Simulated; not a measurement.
**Strain response of ScAg$_{2}$**

All numbers below come from DFT PBE, scalar-relativistic, plane waves, PAW. (420 eV cutoff, 10×10×4 k-mesh, Gaussian smearing of 0.10 eV, no spin polarisation)

Starting point, cell and atoms relaxed:

```xyz
6
Lattice="3.5683 0.0000 0.0000 0.0000 3.5683 0.0000 0.0000 0.0000 8.9660" Properties=species:S:1:pos:R:3 pbc="T T T"
Sc    0.0000    0.0000    0.0000
Sc    1.7842    1.7842    4.4830
Ag    1.7842    1.7842    1.4903
Ag    0.0000    0.0000    2.9928
Ag    0.0000    0.0000    5.9733
Ag    1.7842    1.7842    7.4758
```

Deformation: shear that moves c along a by the strain times its height over the a-b plane, the cell held and the atoms relaxed, all within the symmetry that the strain leaves. Energies are extrapolated to zero smearing. Stress is positive in compression, on the Cartesian axes of the cell above. On this cell's mesh the reference holds a stress of up to 0.16 GPa.

```csv
strain (%),ΔE (meV/atom),a (Å),b (Å),c (Å),σxx (GPa),σyy (GPa),σzz (GPa),σyz (GPa),σxz (GPa),σxy (GPa)
+0.0,0.0,3.568,3.568,8.966,-0.08,-0.08,0.16,0.00,0.00,0.00
+1.0,0.3,3.568,3.568,8.966,-0.08,-0.07,0.16,0.00,-0.48,0.00
+2.0,1.1,3.568,3.568,8.968,-0.08,-0.02,0.16,0.00,-0.94,0.00
+3.0,2.5,3.568,3.568,8.970,-0.07,0.05,0.17,0.00,-1.43,0.00
+4.0,4.4,3.568,3.568,8.973,-0.05,0.14,0.20,0.00,-1.89,0.00
+6.0,10.0,3.568,3.568,8.982,0.00,0.34,0.29,0.00,-2.81,0.00
```

Wall time of the runs with 6 atoms in the input, where recorded: PBE single point, 12 s; PBE relaxation (5 runs), 65 to 67 s each. They ran on one thread (processor not recorded). The times give a sense of scale, and aren't a controlled comparison. The program was a development build.
